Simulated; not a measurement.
# Polymorphs of Nb₃B₂

These are results of DFT PBE, scalar-relativistic, plane waves, PAW, not measurements. Settings: cutoff 420 eV, Γ-centred meshes spaced at most about 0.3 Å⁻¹, and about 0.25 Å⁻¹ or finer for metals (2π included), Gaussian smearing. No spin polarisation.

The zero of energy is the elements' standard structures at the same level; no fitted shifts are applied.

These are static total energies at zero pressure. The comparison covers the computed candidates alone.

Invented guesses and database cells were relaxed alike, and ends that match in structure were merged. ΔE counts from the first row. Coordination counts B atoms around Nb (those within 1.25 times the shortest such distance or 1.15 times the sum of covalent radii; a plus sign parts nearer from farther groups; the shortest distance is added where it is long for a bond; a slash parts the counts of unlike sites). The ends were matched against large subsets of the Crystallography Open Database and the Materials Project, so a missing match doesn't prove that a structure is unreported.

```
#                                        reached from  type and space group  atoms  Å³/atom         coordination  ΔE (meV/atom)  gap on mesh (eV)       in databases                               checks
1                            a Materials Project cell      P4/mbm (No. 127)     10     12.7               Nb 4/6              0              0.00  Materials Project  no imaginary mode on a 1×1×2 q mesh
2  a relaxed cell, shaken at random and relaxed again         Cmce (No. 64)     10     13.6                 Nb 4            345              0.00           no match                                    -
3                                         random cell      I4/mmm (No. 139)      5     14.8                 Nb 4            855              0.00           no match                                    -
4                                         random cell       Pm-3m (No. 221)      5     15.3                 Nb 2           1199              0.00           no match                                    -
5                                         random cell         Cmmm (No. 65)      5     20.0  Nb 4/4+4 from 3.5 Å           1993              0.00           no match                                    -
6                                         random cell      P6/mmm (No. 191)      5     17.9   Nb 2/12 from 3.6 Å           2256              0.00           no match                                    -
```

The lowest: Space group P4/mbm (No. 127), tetragonal, a = 6.216 Å, c = 3.300 Å. Nb on a site of symmetry 4/m is surrounded by 4 B at 2.54 Å and 8 Nb at 2.82 Å; Nb on a site of symmetry m2m has 6 B at 2.46–2.52 Å and 4 Nb at 2.82 Å; B is surrounded by 1 B at 1.85 Å and 8 Nb at 2.46–2.54 Å. Its energy over the elements is −0.66 eV/atom. It lies below the elements, which doesn't yet make it stable against other compounds or structures. Materials Project cells can be hypothetical, and an observed structure of this formula, if there is one, may be missing.

```
Nb B
1.0
     6.21594    0.00000    0.00000
     0.00000    6.21594    0.00000
     0.00000    0.00000    3.29973
Nb B
6 4
Cartesian
  0.0000 0.0000 0.0000
  3.1080 3.1080 0.0000
  5.1076 1.9997 1.6499
  4.2163 5.1076 1.6499
  1.9997 1.1083 1.6499
  1.1083 4.2163 1.6499
  3.7631 0.6551 0.0000
  5.5609 3.7631 0.0000
  0.6551 2.4529 0.0000
  2.4529 5.5609 0.0000
```

The second: Space group Cmce (No. 64), orthorhombic, a = 5.082 Å, b = 9.602 Å, c = 5.580 Å. Nb on a site of symmetry 2/m is surrounded by 4 B at 2.36 Å and 2 Nb at 2.86 Å; Nb on a site of symmetry m has 4 B at 2.27–2.33 Å and 1 Nb at 2.86 Å; B is surrounded by 6 Nb at 2.27–2.36 Å and 2 B at 2.54 Å. Counting B atoms around Nb, the first has Nb 4/6 and the second has Nb 4. The first holds B–B pairs (shortest 1.85 Å); in the second the shortest B–B distance is 2.54 Å. Shaken at random and relaxed again, row 3 falls into row 2, 0.51 eV/atom lower, so it is a saddle point or a shallow minimum. Cells without such a test can be saddle points. Some structure types and database cells were kept out of the candidates from the start, so a known form may be missing.
